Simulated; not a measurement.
Crystal: SnAs.

```
Sn As
1.0
     0.00000    2.84050    2.84050
     2.84050    0.00000    2.84050
     2.84050    2.84050    0.00000
Sn As
1 1
Direct
  0.00000 0.00000 0.00000
  0.50000 0.50000 0.50000
```

Base run:

| Quantity | Value |
| --- | --- |
| Program | unnamed code |
| Functional | BLYP |
| Potentials or basis | built-in PAW |
| Cutoff | 420 eV (not typed: the program's choice for these potentials) |
| k mesh | 8 × 8 × 8 |
| Occupations | fermi-dirac, width 0.05 eV |
| Spin | no spin polarisation |

Its results: band gap on the k mesh none (metal or under the smearing width); pressure 10.2 GPa.

Q: After a change of settings the same cell gave: band gap on the k mesh none (metal or under the smearing width); pressure 2.9 GPa. Which change was it?
A. functional from BLYP to HSEsol; k mesh from 8 × 8 × 8 to 4 × 4 × 4
B. functional from BLYP to PBE; occupations from fermi-dirac, width 0.05 eV to gaussian, width 0.022 eV
C. functional from BLYP to r2SCAN; cutoff from 420 eV (not typed: the program's choice for these potentials) to 500 eV (not typed: the program's choice for these potentials)

A: C.

Caveats: spin-orbit coupling is left out, which moves the levels of the heavy elements; the PAW data sets come from PBE, with cores solved anew for the run's functional, which leaves a small shift of forces and pressure.

Wall times with 2 atoms in the input: PBE single point (12 runs), 0.71 to 0.94 s each; BLYP band structure, 2 s; r2SCAN band structure, 4.8 s; HSEsol band structure, 1.8 min. They ran on 2 threads of Arm Neoverse V1 or Arm Neoverse V2. Each time covers all that its run computed. The hosts were shared, and the program was a development build.
